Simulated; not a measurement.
**Fe3RhN: convergence with k mesh**

Input of the first run (k mesh 2 × 2 × 2); the others differ in this setting and in those tied to it:

input.yaml

```yaml
crystal:
  lattice:
    - [3.8394358033, 0.0, 0.0]
    - [0.0, 3.8394358033, 0.0]
    - [0.0, 0.0, 3.8394358033]
  atoms:
    - { symbol: Rh, position: [0.010161, -0.00627, 0.000966], spin: 0.6 }
    - { symbol: Fe, position: [0.499949, 0.010747, 0.507448], spin: 3.0 }
    - { symbol: Fe, position: [0.501237, 0.489557, 0.001195], spin: 3.0 }
    - { symbol: Fe, position: [-0.0052, 0.491838, 0.494557], spin: 3.0 }
    - { symbol: "N", position: [0.504997, 0.495538, 0.502305] }
hamiltonian:
  xc: lda
  pseudopotentials: { kind: paw }
magnetization:
  spin_polarized: true
kpoints:
  mp_grid: { grid: [2, 2, 2] }
scf:
  occupations: { method: fermi_dirac, width: 0.1 }
output:
  forces: true
  stress: true
  eigenvalues: true
```

Potentials or basis: built-in PAW.

Run with:

```sh
$ dft run input.yaml --threads 2 --pin off --max-ram 5632MiB --backend cpu --events-out ev --progress --plain --runs-dir out
```

The cell isn't the ideal one: atoms moved at random, drawn with an rms of 0.05 Å.

The cell comes from a database or a generator and needn't be the stable form of this composition.

Hardware: 2 threads of Arm Neoverse V2, with other jobs on the host.

Task: The values tried are 2 × 2 × 2, 3 × 3 × 3, 4 × 4 × 4, 5 × 5 × 5, 6 × 6 × 6, 8 × 8 × 8, 10 × 10 × 10, 11 × 11 × 11, loosest first. From which on does the largest force stay within 0.005 eV/Å of the tightest run that finished?

Result: From 10 × 10 × 10 on.

```csv
k mesh,"energy less the tightest run, at zero smearing (meV/atom)",pressure (GPa),largest force (eV/Å),absolute moment (μB),SCF cycles,CPU time (s),peak memory (GiB)
2 × 2 × 2,111.39,-15.55,1.196,8.44,14,7.3,0.38
3 × 3 × 3,-8.01,-19.88,1.169,7.78,15,17,0.38
4 × 4 × 4,-9.60,-17.35,1.242,8.47,14,35,0.43
5 × 5 × 5,-6.72,-18.62,1.147,8.10,14,65,0.5
6 × 6 × 6,-1.52,-18.43,1.148,8.14,14,110,0.65
8 × 8 × 8,-0.52,-18.54,1.134,8.11,14,260,1.1
10 × 10 × 10,0.01,-18.66,1.125,8.08,14,500,1.9
11 × 11 × 11,0.00,-18.73,1.121,8.06,14,670,2.4
```

Against the tightest run, the energy stays within 1 meV/atom from 8 × 8 × 8 on; the pressure stays within 0.1 GPa from 10 × 10 × 10 on. Not settled before the last step: the absolute moment (to 0.02 μB). Meshes of other sizes hit other points, so gaps and Fermi surfaces needn't settle smoothly. The tightest run that finished is the yardstick and may itself not be fully converged.

Caveat, for the tightest run too: the pressure holds a Pulay correction of +0.4 GPa for the finite cutoff; only a ferromagnetic start was run, and an antiferromagnetic order may lie lower in energy; the PAW data sets come from PBE, with cores solved anew for the run's functional, which leaves a small shift of forces and pressure.
